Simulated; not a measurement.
# Al3Cu2: the effect of target pressure

The system is Al3Cu2.

```xyz
5
Lattice="4.0920 0.0000 0.0000 -2.0460 3.5437 0.0000 0.0000 0.0000 4.9928" Properties=species:S:1:pos:R:3 pbc="T T T"
Cu    2.0460    1.1812    0.8013
Cu    0.0000    2.3625    4.1915
Al    2.0460    1.1812    3.2457
Al    0.0000    2.3625    1.7471
Al    0.0000    0.0000    0.0000
```

The cell comes from a database or a generator and needn't be the stable form of this composition.

Alike in all runs:

```yaml
Program: an electronic-structure code
Task: relaxation of cell and atoms
Functional: PBEsol
Potentials_or_basis: built-in PAW
Cutoff: "420 eV (not typed: the program's choice for these potentials)"
k_mesh: 8 × 8 × 6
Occupations: fermi-dirac, width 0.05 eV
Spin: no spin polarisation
```

Each run relaxes the cell or the atoms first.

One run gave: relaxed volume 12.14 Å³/atom. Which target pressure did it use?
A. 2 GPa
B. 5 GPa
C. 20 GPa
D. 30 GPa
E. 10 GPa

D.

| target pressure | relaxed volume (Å³/atom) |
| --- | --- |
| 0 GPa | 14.50 |
| 2 GPa | 14.25 |
| 5 GPa | 13.93 |
| 10 GPa | 13.46 |
| 20 GPa | 12.72 |
| 30 GPa | 12.14 |

Caveats: the plane-wave basis is chosen anew once the cell has moved, so the energies of steps on either side of that aren't comparable; the PAW data sets come from PBE, with cores solved anew for the run's functional, which leaves a small shift of forces and pressure; the volume moved by over 15 % (some runs).

Time and hardware: 6 timed runs behind this (PBEsol cell relaxation; inputs of 5 atoms) took 14 to 23 s of wall time each (median 19 s), on 2 threads of Arm Neoverse V2. Launch command: `dft run input.yaml --threads 2 --pin off --max-ram 5632MiB --backend cpu --events-out ev --progress --plain --runs-dir out`. The hosts were shared, so the times are rough. The program was a development build.
